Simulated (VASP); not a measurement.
NaMgF3:

```
Mg Na F
1.0
     3.95084    0.00000    0.00000
     0.00000    3.95084    0.00000
     0.00000    0.00000    3.95084
Mg Na F
1 1 3
Direct
  0.50000 0.50000 0.50000
  0.00000 0.00000 0.00000
  0.00000 0.50000 0.50000
  0.50000 0.00000 0.50000
  0.50000 0.50000 0.00000
```

The cell comes from a database or a generator and needn't be the stable form of this composition.

Program: VASP 6.6.1. Alike in all runs: task band structure; no spin polarisation; cell as given; k mesh 8 × 8 × 8; cutoff (eV) 520; smearing gaussian 0.02 eV.

Task: Order these runs on this cell by their pressure, lowest first.
A. level r2SCAN; potentials or basis VASP PAW PBE potentials, release 64 (Mg, Na_pv, F)
B. level LDA; potentials or basis VASP PAW LDA potentials, release 64 (Mg, Na_pv, F)
C. level PBEsol; potentials or basis VASP PAW PBE potentials, release 64 (Mg, Na_pv, F)

Result: B (-7.4 GPa), A (-4.3 GPa), C (-2.8 GPa).

Caveats: the PAW data sets were made with another functional, which shifts forces and pressure a little (some runs).

Wall-clock times with 5 atoms in the input: LDA band structure, 39 s; PBEsol band structure, 43 s; r2SCAN band structure, 2.8 min. They ran on 2 MPI ranks of Intel Xeon Platinum 8488C (Sapphire Rapids). Each time covers all that its run computed. The hosts were shared with other jobs, which can slow a run.
